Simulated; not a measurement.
# CuO (Tenorite) (C2/c): notebook

Aim: see how the results for CuO (Tenorite) move with the level of theory and the settings. Levels: LDA, PBE+U, BLYP. Tasks: phonons, band structure, single point, equation of state.

Everything below comes from runs of the program. Logs are shortened: lines on timing, memory, paths and dates and some standing lists are left out, and cuts for length are marked.

## (1) The crystal as given

The structure is monoclinic, space group C2/c (No. 15). Conventional cell: a = 4.684 Å, b = 3.423 Å, c = 5.129 Å, α = 90.00°, β = 99.54°, γ = 90.00°. Cu (site symmetry -1) has 4 O at 1.95 to 1.96 Å as nearest neighbours. O (site symmetry 2) has 4 Cu at 1.95 to 1.96 Å as nearest neighbours.

## (2) Phonons, LDA

File input.yaml:

```yaml
crystal:
  lattice:
    - [2.34185, -1.7113, 0.0]
    - [2.34185, 1.7113, 0.0]
    - [-0.8500274268, 0.0, 5.0578693947]
  atoms:
    - { symbol: Cu, position: [0.5, 0.0, 0.5] }
    - { symbol: Cu, position: [0.0, 0.5, 0.0] }
    - { symbol: O, position: [0.4184, 0.5816, 0.75] }
    - { symbol: O, position: [0.5816, 0.4184, 0.25] }
hamiltonian:
  xc: lda
  pseudopotentials: { kind: paw }
kpoints:
  mp_grid: { grid: [8, 8, 5] }
scf:
  occupations: { method: fermi_dirac, width: 0.05 }
phonons:
  method: dfpt
```

Potentials or basis: built-in PAW.

On the command line:

```bash
> dft run input.yaml --threads 2 --pin off --max-ram 5120MiB --backend cpu --events-out ev --progress --plain --runs-dir out
```

Log:

```text
Warning: RAYON_NUM_THREADS=2 ignored (pool sized by the plan → 2); use --threads N
Engine: dft, aarch64-unknown-linux-gnu
Pseudopotentials: kind: paw
Pseudopotential: Cu, paw, valence charge 19, recommended cutoff 420 eV (normal), Cu.paw
Pseudopotential: O, paw, valence charge 6, recommended cutoff 420 eV (normal), O.paw
Functional definition: SPW92
  exchange = slater_x
  correlation = pw_c
Crystal: 4 atoms, lattice volume = 40.540 Å³
Basis set: ecut = 420 eV, 787 PW (Γ), exchange–correlation on 40×40×72 points (8 copies of the dense FFT grid, shifted against one another)
Bands: 30, of which v1, the nominal top of the filled ones, is band 25 counted from 1 (24 counted from 0)
Symmetry: 4 space group operations
k-points: 162 of 320 (irreducible under 1 space group operation, time reversal used)
Non-local potential: Cu, projectors of the file, l = 0: 3, l = 1: 2, l = 2: 3, l = 3: 1
Non-local potential: O, projectors of the file, l = 0: 2, l = 1: 2, l = 2: 1
PAW form: soft (Blöchl's): semilocal exchange-correlation on the pseudo side does not see the compensation charge
PAW frozen core: Cu, regenerated for the run's functional, and the local potential with it (the file was generated under x = pbe(κ = 0.804, μ = 0.2195149727645171), c = pbe(β = 0.06672455060314922))
PAW frozen core: O, regenerated for the run's functional, and the local potential with it (the file was generated under x = pbe(κ = 0.804, μ = 0.2195149727645171), c = pbe(β = 0.06672455060314922))
PAW one-centre angular grid: Cu, 590 points (default); XC on 64 Gauss nodes
PAW one-centre angular grid: O, 110 points (default); XC on 64 Gauss nodes
Initial density: superposition of atomic densities (neutral atoms: chi_scale 0, normalization atom), corrected by the library's trained network
Initial wavefunctions: pseudopotential atomic-orbital guess
Functional: x = slater, c = lda
SCF iter   1: F=—  HF=-14219.186785 eV  |F-HF|=—  |Δ(HF+E_count)|=         —  Δρ=2.33e-2  dr2=1.42e-1  ethr=1.77e-3  ⟨swp⟩=5.8  Hψ=16940  notcnv=0
preconditioner: auto → Kerker (q_TF=auto, 2.825 Å⁻¹)  [metal: Δε(μ)=0.041 eV  Ē_g=11.059 eV  σ=0.050 eV  W_gap=0.20  n_scr=20 (ndim 8)  ℏωp=34.0 eV  f_vac=0.000  D(μ)=2.00/eV (n_scr^D=20)]
SCF iter   2: F=—  HF=-14219.147976 eV  |F-HF|=—  |Δ(HF+E_count)|=   3.88e-2  Δρ=8.89e-3  dr2=3.04e-2  ethr=2.84e-4  ⟨swp⟩=2.1  Hψ=8811  notcnv=0
SCF iter   3: F=—  HF=-14219.141236 eV  |F-HF|=—  |Δ(HF+E_count)|=   6.74e-3  Δρ=3.68e-3  dr2=4.52e-3  ethr=6.07e-5  ⟨swp⟩=2.7  Hψ=7751  notcnv=0
SCF iter   4: F=—  HF=-14219.139965 eV  |F-HF|=—  |Δ(HF+E_count)|=   1.27e-3  Δρ=1.06e-3  dr2=3.14e-4  ethr=9.05e-6  ⟨swp⟩=2.6  Hψ=7362  notcnv=0
SCF iter   5: F=—  HF=-14219.139894 eV  |F-HF|=—  |Δ(HF+E_count)|=   7.07e-5  Δρ=2.39e-4  dr2=2.46e-5  ethr=6.28e-7  ⟨swp⟩=2.1  Hψ=7629  notcnv=0
SCF iter   6: F=—  HF=-14219.139890 eV  |F-HF|=—  |Δ(HF+E_count)|=   4.34e-6  Δρ=4.98e-5  dr2=8.07e-7  ethr=4.92e-8  ⟨swp⟩=2.6  Hψ=7478  notcnv=0
SCF iter   7: F=—  HF=-14219.139888 eV  |F-HF|=—  |Δ(HF+E_count)|=   2.04e-6  Δρ=2.70e-5  dr2=2.95e-7  ethr=1.61e-9  ⟨swp⟩=2.1  Hψ=8455  notcnv=0
SCF iter   8: F=—  HF=-14219.139888 eV  |F-HF|=—  |Δ(HF+E_count)|=   7.21e-8  Δρ=6.79e-6  dr2=1.70e-8  ethr=5.91e-10  ⟨swp⟩=2.0  Hψ=7317  notcnv=0
SCF iter   9: F=—  HF=-14219.139888 eV  |F-HF|=—  |Δ(HF+E_count)|=   1.08e-9  Δρ=2.27e-6  dr2=1.56e-9  ethr=3.40e-11  ⟨swp⟩=2.2  Hψ=8596  notcnv=0
SCF iter  10: F=—  HF=-14219.139888 eV  |F-HF|=—  |Δ(HF+E_count)|=  4.18e-11  Δρ=6.25e-7  dr2=1.07e-10  ethr=3.13e-12  ⟨swp⟩=2.3  Hψ=7210  notcnv=0
SCF iter  11: F=-14219.139888 eV  HF=-14219.139888 eV  |F-HF|=0.00e0  |Δ(HF+E_count)|=  1.46e-11  Δρ=1.53e-7  dr2=7.88e-12  ethr=1.00e-12  ⟨swp⟩=4.0  Hψ=22538  notcnv=0
SCF 1 converged in 11 iterations: F = -14219.139888 eV  dr2 = 7.88e-12
DFPT response loops at Γ: preconditioner auto → Kerker (q_TF=auto, 2.825 Å⁻¹) (partly filled bands, converged f_vac=0.000); β = 1.00, the filter's whole step (`scf.mixing.beta` (0.50) is not read by the response loops under this deck's `scf.mixing.preconditioner`; to damp them name `kerker` or `kerker_dos`, under which they read `scf.mixing.beta`, and type it under 1.00, their step now; both keys bind the ground state too); Broyden in place of MSR1
SCF converged after 11 iterations
Free energy (F): -14219.139888 eV
Harris-Foulkes:  -14219.139888 eV  (|F-HF|=0.00e0)
Internal energy: -14219.122307 eV  (E = F + TS)
E sigma→0 (E₀):  -14219.131097 eV
Entropy (-TS):   -0.017581 eV (-4.395 meV/atom)
Fermi energy:    11.783908 eV
--- Per-component energies (eV) ---
  E_band       = -868.060618
  E_kinetic    = 940.809797
  E_local      = -9664.447990  (includes V_loc(G=0)·N_el)
  E_nonlocal   = 890.008931
  E_hartree    = 4175.166945
  E_xc         = -320.102239
  E_vxc        = -413.511160  (∫ρ·V_xc dr)
  E_paw        = -3477.328492  (= ΣΔE_a)
  E_vpaw       = -971.259582  (= ΣTr[D̂ρ^β])
  E_aug_tail   = 0.005512  (compensation charges beyond the density's cutoff)
  E_ewald      = -6764.327933
  E_core_change = 1.093163  (= ΣΔE_core)
  E_smearing   = -0.017581  (= −TS)
  E_closure    = -0.000000  (closes the sum)
  Σ components = -14219.139888   (vs F -14219.139888, Δ=0.00e0)
--- Band table (eV; the first three rows and the last of 162) ---
  k-point 0: bands = ["-99.9506", "-99.9500", "-57.9279", "-57.9277", "-57.8930", "-57.8840", "-57.4818", "-57.4813", "-7.9068", "-6.5019", "3.5243", "6.1555", "6.5661", "8.4434", "8.6677", "8.6748", "8.6888", "8.8063", "9.0991", "9.1686", "9.3972", "9.5739", "9.6314", "10.1449", "12.0015", "12.7250", "13.4799", "17.7027", "19.8125", "24.9195"]
  k-point 1: bands = ["-99.9506", "-99.9500", "-57.9279", "-57.9277", "-57.8922", "-57.8849", "-57.4818", "-57.4814", "-7.7947", "-6.6654", "3.9142", "6.2368", "6.5949", "7.8517", "8.1172", "8.1857", "8.8227", "9.0078", "9.2720", "9.2972", "9.5055", "9.7006", "9.8767", "10.0376", "11.9640", "12.5669", "14.0092", "17.1683", "20.6313", "24.9684"]
  k-point 2: bands = ["-99.9504", "-99.9502", "-57.9278", "-57.9277", "-57.8899", "-57.8872", "-57.4816", "-57.4815", "-7.4836", "-7.0566", "4.9615", "6.3696", "6.4431", "6.6365", "7.7423", "7.8055", "8.9783", "9.0718", "9.3512", "9.4311", "9.4758", "9.7016", "10.1623", "10.2737", "11.9217", "12.1912", "15.1018", "16.2077", "22.3210", "24.2551"]
  k-point 161: bands = ["-99.9489", "-99.9488", "-57.9416", "-57.9403", "-57.8891", "-57.8871", "-57.4906", "-57.4897", "-6.4297", "-6.3170", "4.8656", "5.3824", "6.0941", "6.1652", "6.5524", "6.9510", "8.9332", "9.2302", "9.5402", "9.5627", "10.0621", "10.0667", "10.4556", "10.5523", "11.0793", "11.7306", "16.3005", "17.4648", "20.2655", "20.9639"]
--- Phonons (Γ-DFPT): 6 representative perturbations + reference, on 162 of 320 k-points (Σ response iterations 24) ---
  k mesh reduced under 1 symmetry operation, with k and −k counted as one. Each operation leaves every solved perturbation unchanged. A smaller set is not used because it would not reduce the number of displacements times k-points to solve
  ASR residual: 1.055e-3 → 0.000e0 eV/Å²; symmetrization residual: 1.926e-6 eV/Å²
  ASR residual per site (eV/Å²): 1.05e-3 1.05e-3 3.24e-4 3.24e-4
  Γ frequencies (cm⁻¹): 0.00 0.00 0.00 147.03 163.52 275.91 278.42 283.57 390.91 435.56 459.29 461.53
  non-analytic LO–TO correction: not included (Born effective charges unavailable; polar crystals: no LO–TO splitting at Γ)
```

Wall time 71 s (2 threads of Arm Neoverse V1, shared host); peak memory 0.87 GiB.

Results:

| Item | Value |
| --- | --- |
| Free energy | -14219.1399 eV |
| Band gap on the k mesh | none (metal or under the smearing width) |
| Highest phonon frequency at Γ | 462 cm⁻¹ |

Phonon frequencies in cm⁻¹ (negative: imaginary):
```
              q point                                frequencies
(0.000, 0.000, 0.000)  0 0 0 147 164 276 278 284 391 436 459 462
```

Caveat: the run has no spin polarisation; semilocal functionals often make such compounds metallic where correlation or magnetic order opens a gap, which also shifts bond lengths; the PAW data sets come from PBE, with cores solved anew for the run's functional, which leaves a small shift of forces and pressure. With open d or f shells a metallic result of LDA can be an artefact of self-interaction; +U or a hybrid may open a gap.

## (3) Band structure, PBE+U

File input.yaml:

```yaml
crystal:
  lattice:
    - [2.34185, -1.7113, 0.0]
    - [2.34185, 1.7113, 0.0]
    - [-0.8500274268, 0.0, 5.0578693947]
  atoms:
    - { symbol: Cu, position: [0.5, 0.0, 0.5] }
    - { symbol: Cu, position: [0.0, 0.5, 0.0] }
    - { symbol: O, position: [0.4184, 0.5816, 0.75] }
    - { symbol: O, position: [0.5816, 0.4184, 0.25] }
hamiltonian:
  xc: pbe
  pseudopotentials: { kind: paw }
  hubbard: { sites: [{ species: Cu, l: d, u_eff: 4.5 }] }
kpoints:
  mp_grid: { grid: [10, 10, 5] }
  band_path:
    path:
      - [[0.0, 0.0, 0.0], [-0.5, -0.5, 0.0], [-0.5247847702, -0.5247847702, 0.3275098836], [-0.5, -0.5, 0.5], [-0.6335075857, -0.3664924143, 0.5]]
      - [[-0.3664924143, 0.3664924143, 0.5], [0.0, 0.0, 0.5], [-0.4752152298, -0.4752152298, 0.6724901164]]
      - [[-0.5, -0.5, 0.0], [-0.612731633, -0.387268367, 0.0]]
      - [[-0.387268367, 0.387268367, 0.0], [0.0, 0.0, 0.0], [-0.5, 0.0, 0.0]]
      - [[-0.5, 0.0, 0.5], [0.0, 0.0, 0.0]]
    npoints: 14
scf:
  occupations: { method: fermi_dirac, width: 0.05 }
  n_extra_bands: 10
output:
  forces: true
  stress: true
  eigenvalues: true
  fatbands: false
  write_density: true
  write_potential: true
  elf: true
  volumetric_format: npy
```

Potentials or basis: built-in PAW.

On the command line:

```bash
> dft run input.yaml --threads 2 --pin off --max-ram 5120MiB --backend cpu --events-out ev --progress --plain --runs-dir out
```

It took 11 s on 2 threads of Arm Neoverse V1, shared host; peak memory 0.53 GiB.

The run converged. Its results:

| Item | Value |
| --- | --- |
| Free energy | -14380.3923 eV |
| Pressure | 7.9 GPa |
| Largest force | 0.150 eV/Å |
| Band gap on the k mesh | none (metal or under the smearing width) |

Forces on the atoms (eV/Å):
```
Cu   0.000  0.000  0.000
Cu   0.000  0.000  0.000
O    0.000 -0.150  0.000
O    0.000  0.150  0.000
```

Stress tensor (GPa, compression positive):
```
 8.12  0.00 -1.51
 0.00  8.06  0.00
-1.51  0.00  7.40
```

Levels at the corners of the path, in eV from the Fermi level:
```tsv
point	band 21	band 22	band 23	band 24	band 25	band 26	band 27	band 28	band 29	band 30
Γ	-2.78	-2.77	-2.50	-2.35	0.24	1.00	2.00	6.50	8.59	13.87
Y	-3.44	-3.33	-2.02	-2.01	-0.98	1.15	3.85	7.66	9.02	10.46
F	-2.78	-2.47	-2.16	-1.78	-0.82	0.22	4.76	6.68	9.25	9.99
L	-2.46	-2.46	-1.89	-1.89	-0.44	-0.44	5.74	5.74	9.52	9.52
I	-2.58	-2.58	-2.20	-2.20	-0.33	-0.33	6.34	6.34	9.61	9.61
I1	-2.58	-2.58	-2.20	-2.20	-0.33	-0.33	6.34	6.34	9.61	9.61
Z	-2.96	-2.96	-1.85	-1.85	0.31	0.31	4.29	4.29	12.19	12.19
F1	-2.78	-2.47	-2.16	-1.78	-0.82	0.22	4.76	6.68	9.25	9.99
Y	-3.44	-3.33	-2.02	-2.01	-0.98	1.15	3.85	7.66	9.02	10.46
X1	-3.18	-2.87	-2.09	-1.89	-1.51	0.97	5.33	7.73	8.25	10.32
X	-3.18	-2.87	-2.09	-1.89	-1.51	0.97	5.33	7.73	8.25	10.32
Γ	-2.78	-2.77	-2.50	-2.35	0.24	1.00	2.00	6.50	8.59	13.87
N	-3.10	-2.40	-2.17	-1.84	0.06	0.33	5.38	6.80	7.37	11.58
M	-3.40	-2.78	-2.58	-2.42	-0.19	0.78	5.58	7.01	8.52	9.05
Γ	-2.78	-2.77	-2.50	-2.35	0.24	1.00	2.00	6.50	8.59	13.87
```

Eigenvalues of the final occupation matrices:
| site | spin | trace | eigenvalues |
| --- | --- | --- | --- |
| site 1 | 1 | 4.75 | 0.79 0.98 0.99 1.00 1.00 |
| site 2 | 1 | 4.75 | 0.79 0.98 0.99 1.00 1.00 |

Caveat: the pressure holds a Pulay correction of +0.7 GPa for the finite cutoff; the run has no spin polarisation; U without spin polarisation on a metal has little footing.

[end of part 1 of 2]
